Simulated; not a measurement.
## Calculated Cl-35 NMR of the central transition for Yb4Cl6O

Cell: a computed structure from the Materials Project (it need not be an observed phase), taken as it stands.

Space group P6_3mc (No. 186); a = 8.9851, c = 6.7815 Å, γ = 120.00°.

| site | Wyckoff | site symmetry | x | y | z |
| --- | --- | --- | --- | --- | --- |
| Yb1 | 2b | 3m. | 0.6667 | 0.3333 | 0.9300 |
| Yb2 | 6c | .m. | 0.6023 | 0.8012 | 0.0019 |
| Cl9 | 6c | .m. | 0.5354 | 0.0708 | 0.2122 |
| Cl10 | 6c | .m. | 0.1385 | 0.8615 | 0.3875 |
| O | 2b | 3m. | 0.6667 | 0.3333 | 0.6067 |

One atom of each set is listed.

Method: Kohn–Sham DFT, PBE, plane waves and PAW, scalar-relativistic, 420 eV cutoff, Γ-centred 3×3×3 k-points, Fermi–Dirac smearing 0.02 eV.

Cl-35 has I = 3/2 and Q = -81.12 mb (Pyykkö 2018); at 18.8 T its Larmor frequency is ν₀ = 78.5 MHz. Only the quadrupole interaction is simulated: positions count from each site's isotropic chemical shift, and shift anisotropy, dipolar and J coupling are left out.

(1) Give C_Q, η, the quadrupolar product P_Q = |C_Q|(1 + η²/3)^½, the second-order isotropic shift and the breadth of the pattern (static powder) for each Cl site.

Answers

(1) 

```
site          first shell  C_Q (MHz)     η  P_Q (MHz)  δ_QIS (ppm)  breadth (kHz)
 Cl9  6 Yb at 2.80–3.47 Å      -5.21  0.15       5.23         -111           51.0
Cl10  4 Yb at 2.78–3.05 Å       4.08  0.12       4.09        -67.7           30.5
```

δ_QIS = −(ν_Q²/30ν₀²)[I(I+1) − 3/4](1 + η²/3) × 10⁶ ppm with ν_Q = 3|C_Q|/[2I(2I−1)]; it falls as 1/B₀² in ppm, and the breadth as 1/B₀ in kHz.

The largest force is 0.5 eV/Å, so the atoms aren't at the calculated equilibrium and relaxing them would move these values. Without spin–orbit coupling the gradients at and beside Yb can be off by some per cent, at some sites by more.

The run took 94 s of wall time (93 s of CPU time) and 1.1 GiB at its peak, on 1 thread of AMD EPYC 7R13 Processor (Zen 3) (x86_64; 16 cores open to the job, memory cap 2.5 GiB, no GPU), a shared host with a load of 0.4 a core.
